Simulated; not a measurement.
# Ca2AsI: moving I off its site

Ca2AsI, R-3m, a = 4.397 Å, c = 22.290 Å (as given, not relaxed at this level: -0.2 GPa, forces to 0.03 eV/Å). The structure is a COD entry; whether it is the stable form wasn't checked. The program: r2SCAN, PAW, 500 eV, Γ-centred 6×6×6 mesh on 4 atoms, Gaussian smearing 0.05 eV; no spin polarisation.

```
Ca As I
1.0
     2.19850    1.26930    7.43000
    -2.19850    1.26930    7.43000
     0.00000   -2.53861    7.43000
Ca As I
2 1 1
Cartesian
  0.0000 0.0000 5.1557
  0.0000 0.0000 17.1343
  0.0000 0.0000 11.1450
  0.0000 0.0000 0.0000
```

Atom 4 (I) moves by x along the unit vector (0.707, 0.707, 0.000), with its periodic images; all else is held. y is the free energy of the cell over the start, F the force along the path summed over the moved atoms. Symmetry makes y even in x.

```tsv
x (Å)	y (meV)	F (eV/Å)
-0.3000	42.91	0.29
-0.1500	10.49	0.14
0.0000	0.00	0.00
0.0750	?	?
0.2250	23.83	-0.22
0.2625	32.63	-0.25
```

Question: Fit y = c2 x² + c4 x⁴ to the energies of the other rows, give the force constant, and predict energy and force of the missing row.

Answer: Least squares on the rows shown. y = 462.86 x² + 154.77 x⁴. The force constant is 2 c2 = 0.926 eV/Å² (for all images moving together, not for a lone atom). The force −dy/dx at the missing row is -0.07 eV/Å (computed -0.07). At x = 0.0750 the fit asked for gives 2.61 meV. The run gave 2.61 meV, the same to the digits shown.

Timing: 6 of the runs behind this (r2SCAN single point; inputs of 4 atoms) took 16 s to 2.4 min of wall time each (median 99 s), on one thread of Arm Neoverse V1 or Arm Neoverse V2. Launch command: `dft run input.yaml --threads 1 --pin off --max-ram 2560MiB --backend cpu --events-out ev --progress --plain --runs-dir out`. The hosts were shared, and the program was a development build.
